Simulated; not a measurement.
Geometry optimisation: input, command and trajectory.

```yaml
crystal:
  lattice:
    - [4.0941215972, 0.0, 0.0]
    - [-2.0470607986, 3.5456133094, 0.0]
    - [0.0, 0.0, 5.1006278203]
  atoms:
    - { symbol: Ga, position: [0.0, 0.0, 0.0] }
    - { symbol: Ga, position: [0.3333333333, 0.6666666667, 0.6418826384] }
    - { symbol: Ga, position: [0.6666666667, 0.3333333333, 0.3581173616] }
    - { symbol: Pt, position: [0.3333333333, 0.6666666667, 0.1645544766] }
    - { symbol: Pt, position: [0.6666666667, 0.3333333333, 0.8354455234] }
basis:
  ecutwfc: 420
kpoints:
  mp_grid: { grid: [12, 12, 8] }
hamiltonian:
  xc: pbesol
scf:
  occupations: { method: gaussian, width: 0.1 }
output:
  forces: true
  stress: true
  eigenvalues: true
relax:
  adjacent_minimum: "off"
  f_tol: 0.01
  max_steps: 30
  cell: { stress_tol: 0.1, fix: [volume] }
```

```bash
dft run input.yaml --threads 1 --pin off --max-ram 2560MiB --backend cpu --events-out ev --progress --plain --runs-dir out
```

The calculation used an electronic-structure code, DFT PBEsol, scalar-relativistic, plane waves, PAW.

The volume is held at 0.91 times that of the relaxed cell.

Of 4 frames 3 are shown, positions in Å and forces in eV/Å; the SCF threshold varies from step to step. Steps run on the plane waves of an earlier cell, with a Pulay correction in the pressure. The basis is chosen afresh for the last frame, the zero of the energies, and at times for earlier ones too; energy and pressure can step there, also at an unchanged geometry. Where two frames share a geometry here, they differ by under 2 meV/atom and 0.3 GPa.

```xyz
5
Lattice="4.0941 0.0000 0.0000 -2.0471 3.5456 0.0000 0.0000 0.0000 5.1006" Properties=species:S:1:pos:R:3:forces:R:3 pbc="T T T" step=1 free_energy_over_end_meV_per_atom=0.09 pressure_GPa=18.15
Ga    0.0000    0.0000    0.0000    0.0000    0.0000    0.0000
Ga    0.0000    2.3637    3.2740    0.0000    0.0000   -0.0269
Ga    2.0471    1.1819    1.8266    0.0000    0.0000    0.0269
Pt    0.0000    2.3637    0.8393    0.0000    0.0000    0.0169
Pt    2.0471    1.1819    4.2613    0.0000    0.0000   -0.0169
5
Lattice="4.0912 0.0000 0.0000 -2.0456 3.5431 0.0000 0.0000 0.0000 5.1079" Properties=species:S:1:pos:R:3:forces:R:3 pbc="T T T" step=2 free_energy_over_end_meV_per_atom=0.02 pressure_GPa=18.13
Ga    0.0000    0.0000    0.0000    0.0000    0.0000    0.0000
Ga    0.0000    2.3621    3.2764    0.0000    0.0000   -0.0031
Ga    2.0456    1.1810    1.8315    0.0000    0.0000    0.0031
Pt    0.0000    2.3621    0.8415    0.0000    0.0000    0.0096
Pt    2.0456    1.1810    4.2664    0.0000    0.0000   -0.0096
5
Lattice="4.0874 0.0000 0.0000 -2.0437 3.5398 0.0000 0.0000 0.0000 5.1175" Properties=species:S:1:pos:R:3:forces:R:3 pbc="T T T" step=4 free_energy_over_end_meV_per_atom=0.00 pressure_GPa=18.10
Ga    0.0000    0.0000    0.0000    0.0000    0.0000    0.0000
Ga    0.0000    2.3598    3.2821    0.0000    0.0000   -0.0088
Ga    2.0437    1.1799    1.8354    0.0000    0.0000    0.0088
Pt    0.0000    2.3598    0.8450    0.0000    0.0000    0.0079
Pt    2.0437    1.1799    4.2725    0.0000    0.0000   -0.0079
```

It took 100 s on 1 thread of Arm Neoverse V1, with other jobs on the host, peak memory 0.59 GiB.

Spin–orbit coupling is left out, which can shift energies with elements as heavy as these.